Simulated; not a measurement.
BiRh:

```xyz
4
Lattice="4.0940 0.0000 0.0000 -2.0470 3.5455 0.0000 0.0000 0.0000 5.6630" Properties=species:S:1:pos:R:3 pbc="T T T"
Bi    2.0470    1.1818    4.2473
Bi    0.0000    2.3637    1.4158
Rh    0.0000    0.0000    2.8315
Rh    0.0000    0.0000    0.0000
```

Program: an electronic-structure code. Alike in all runs: task band structure; potentials or basis all-electron LAPW, scalar-relativistic; no spin polarisation; cell as given; k mesh 8 × 8 × 5; cutoff (eV) 250; smearing fermi-dirac 0.05 eV; basis error allowed 0.002 eV/atom.

Task: Order these runs on this cell by their pressure, lowest first.
A. level LDA
B. level r2SCAN
C. level PBEsol

Result: A (-2.7 GPa), C (0.4 GPa), B (3.0 GPa).

Cost: 3 timed runs behind this (inputs of 4 atoms) took 61 to 81 s of wall time each, on 2 threads of Intel Xeon at 2.5 GHz (Skylake/Cascade Lake). The hosts were shared, and the program was a development build.
